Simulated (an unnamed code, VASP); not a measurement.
# Ag2O: VASP beside the unnamed code

```
Ag O
1.0
     3.21547    0.00000    0.00000
    -1.60773    2.78468    0.00000
     0.00000    0.00000    4.98855
Ag O
2 1
Direct
  0.33055 0.64657 0.70309
  0.67308 0.33712 0.28925
  0.99520 0.99212 0.01024
```

Change from the starting cell: atoms moved at random, drawn with an rms of 0.05 Å.

Alike in both runs: task single point; functional PBE; k mesh 10 × 10 × 6; occupations fermi-dirac, width 0.05 eV; no spin polarisation.

|  | VASP | unnamed code |
| --- | --- | --- |
| version | VASP 6.6.1 | unnamed code |
| potentials or method | VASP PAW PBE potentials, release 64 (Ag, O) | unnamed-code PAW |
| plane-wave cutoff (eV) | 520 | 420 |
| valence electrons in the cell | 28 | 44 |

```csv
,VASP,unnamed code,unnamed code less VASP
gap on the k mesh at the Fermi level (eV),none,none,-
pressure (GPa),-1.5,-1.3,+0.16
largest component of the traceless stress (GPa),0.30,0.32,+0.013
rms of the force components (eV/Å),0.220,0.216,-0.0043
```

Atom by atom the forces differ by 0.005 eV/Å (rms over components). A gap of «none» marks a metal or a gap that the smearing closes. The two sets of potentials don't hold the same shells in valence.

Caveats: the pressure holds a Pulay correction of +0.3 GPa for the finite cutoff (unnamed code).

How long it took:

- unnamed code: 14 s of wall time on 2 threads of an Arm Neoverse V1, started by `dft run input.yaml --threads 2 --pin off --max-ram 5120MiB --backend cpu --events-out ev --progress --plain --runs-dir out`.

Each run was timed once on a host shared with other jobs, which can slow it. A run may also have computed things that aren't shown. The unnamed code was a development build.
